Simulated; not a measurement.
SrIr2:

```
Ir Sr
1.0
     0.00000    3.85000    3.85000
     3.85000    0.00000    3.85000
     3.85000    3.85000    0.00000
Ir Sr
4 2
Direct
  0.12500 0.62500 0.12500
  0.12500 0.12500 0.62500
  0.62500 0.12500 0.12500
  0.12500 0.12500 0.12500
  0.75000 0.75000 0.75000
  0.50000 0.50000 0.50000
```

| Quantity | Value |
| --- | --- |
| Program | unnamed code |
| Task | relaxation of cell and atoms |
| Functional | PBEsol |
| Potentials or basis | built-in PAW |
| Cutoff | 420 eV (not typed: the program's choice for these potentials) |
| k mesh | 6 × 6 × 6 |
| Occupations | fermi-dirac, width 0.05 eV |
| Spin | no spin polarisation |

At the start: volume 19.02 Å³/atom.

Question: Where does the relaxation end?

Answer: It ends after 4 steps and the volume is 18.57 Å³/atom (-2.4 %); space group Fd-3m (No. 227, to 0.05 Å).

Step by step:
| step | energy change (eV) | largest force (eV/Å) | volume (Å³) |
| --- | --- | --- | --- |
| 1 | 0.0000 | 0.0000 | 114.13 |
| 2 | -0.0327 | 0.0000 | 111.63 |
| 3 | -0.0330 | 0.0000 | 111.42 |
| 4 | -0.0323 | 0.0000 | 111.42 |

Final structure:
```
CELL_PARAMETERS angstrom
0.00000 3.81929 3.81929
3.81929 0.00000 3.81929
3.81929 3.81929 0.00000
ATOMIC_POSITIONS crystal
Ir 0.12500 0.62500 0.12500
Ir 0.12500 0.12500 0.62500
Ir 0.62500 0.12500 0.12500
Ir 0.12500 0.12500 0.12500
Sr 0.75000 0.75000 0.75000
Sr 0.50000 0.50000 0.50000
```

Caveat: the plane-wave basis is chosen anew once the cell has moved, so the energies of steps on either side of that aren't comparable; the PAW data sets come from PBE, with cores solved anew for the run's functional, which leaves a small shift of forces and pressure.

Run time: the PBEsol cell relaxation behind this (6 atoms in its input) took 17 s of wall time on 2 threads of Intel Xeon Platinum 8488C (Sapphire Rapids), with a peak memory of 0.49 GiB. Launch command: `dft run input.yaml --threads 2 --pin off --max-ram 5632MiB --backend cpu --events-out ev --progress --plain --runs-dir out`. The host was shared with other jobs. The program was a development build.
